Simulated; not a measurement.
All numbers below come from an electronic-structure code, DFT PBE, scalar-relativistic, plane waves, PAW. Settings: cutoff 420 eV, Γ-centred meshes spaced at most about 0.3 Å⁻¹, and about 0.25 Å⁻¹ or finer for metals (2π included), Gaussian smearing. No spin polarisation.

All energies are static (0 K, no zero-point motion).

Compare these two cells of BiAu₂, each relaxed at this level.

A.

```xyz
3
Lattice="4.7756 0.0000 0.0000 -2.3878 4.1358 0.0000 0.0000 0.0000 3.4758" Properties=species:S:1:pos:R:3 pbc="T T T"
Bi    0.0000    0.0000    0.0000
Au    0.0000    2.7572    1.7379
Au    2.3878    1.3786    1.7379
```

B.

```xyz
6
Lattice="0.0000 4.0421 4.0421 4.0421 0.0000 4.0421 4.0421 4.0421 0.0000" Properties=species:S:1:pos:R:3 pbc="T T T"
Bi    0.0000    0.0000    0.0000
Bi    2.0210    2.0210    2.0210
Au    3.0316    3.0316    5.0526
Au    3.0316    5.0526    3.0316
Au    5.0526    5.0526    5.0526
Au    5.0526    3.0316    3.0316
```

Problem. Which would you expect to be lower, and how large is the difference?

Solution. B is lower, by 114 meV/atom. A has space group P6/mmm (No. 191), 22.9 Å³/atom and no gap on its mesh; B has the cubic Laves (C15) type, space group Fd-3m (No. 227), 22.0 Å³/atom and no gap. Counting all near atoms (those within 1.25 times the shortest distance at each site; a plus sign parts nearer from farther groups), A has Bi 14, Au 3+6 and B has Bi 16, Au 6+6. The denser one is the lower, and pressure would at first widen the difference. In A, Bi is surrounded by 12 Au at 3.26 Å and 2 Bi at 3.48 Å; around Au lie 3 Au at 2.76 Å, 6 Bi at 3.26 Å and 2 Au at 3.48 Å. In B, around Bi lie 12 Au at 3.35 Å and 4 Bi at 3.50 Å; Au is surrounded by 6 Au at 2.86 Å and 6 Bi at 3.35 Å. Origin: A, invented; B, reached from a cell as deposited in COD, among other starts.

These runs have no spin–orbit coupling, which can matter for Au and Bi. Cells relaxed within their symmetry can be saddle points.
